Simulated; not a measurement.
YSi:

```
Y Si
1.0
     2.14330   -5.28377    0.00000
     2.14330    5.28377    0.00000
     0.00000    0.00000    3.83365
Y Si
2 2
Direct
  0.85937 0.14063 0.25000
  0.14063 0.85937 0.75000
  0.57552 0.42448 0.25000
  0.42448 0.57552 0.75000
```

The cell is a database's computed one.

```yaml
Program: an electronic-structure code
Task: relaxation of cell and atoms
Functional: PBEsol
Potentials_or_basis: built-in PAW
Cutoff: "420 eV (not typed: the program's choice for these potentials)"
k_mesh: 7 × 7 × 7
Occupations: fermi-dirac, width 0.05 eV
Spin: no spin polarisation
```

At the start: volume 21.71 Å³/atom.

**Question.** How do energy, volume and symmetry change on relaxing?

**Answer.** It ends after 6 steps and the volume is 21.07 Å³/atom (-2.9 %); space group Cmcm (No. 63, to 0.05 Å).

Step by step:
```
step  energy change (eV)  largest force (eV/Å)  volume (Å³)
   1              0.0000                0.0690        86.83
   2             -0.0230                0.0149        84.54
   3             -0.0233                0.0109        84.27
   4             -0.0233                0.0064        84.28
   5             -0.0233                0.0038        84.29
   6             -0.0231                0.0038        84.29
```

Final structure:
```cif
data_structure
_symmetry_space_group_name_H-M 'P 1'
_symmetry_Int_Tables_number 1
_cell_length_a 5.6393
_cell_length_b 5.6393
_cell_length_c 3.8116
_cell_angle_alpha 90.000
_cell_angle_beta 90.000
_cell_angle_gamma 135.944
_cell_volume 84.29
loop_
_atom_site_label
_atom_site_type_symbol
_atom_site_fract_x
_atom_site_fract_y
_atom_site_fract_z
_atom_site_occupancy
Y1 Y 0.85972 0.14028 0.25000 1
Y2 Y 0.14028 0.85972 0.75000 1
Si1 Si 0.57601 0.42399 0.25000 1
Si2 Si 0.42399 0.57601 0.75000 1
```

Caveat: the plane-wave basis is chosen anew once the cell has moved, so the energies of steps on either side of that aren't comparable; the PAW data sets come from PBE, with cores solved anew for the run's functional, which leaves a small shift of forces and pressure.

Time and hardware: the PBEsol cell relaxation behind this (4 atoms in its input) took 49 s (wall time) on 2 threads of Intel Xeon at 2.5 GHz (Skylake/Cascade Lake), with a peak memory of 0.45 GiB. Launch command: `dft run input.yaml --threads 2 --pin off --max-ram 5120MiB --backend cpu --events-out ev --progress --plain --runs-dir out`. The host was shared, and the program was a development build.
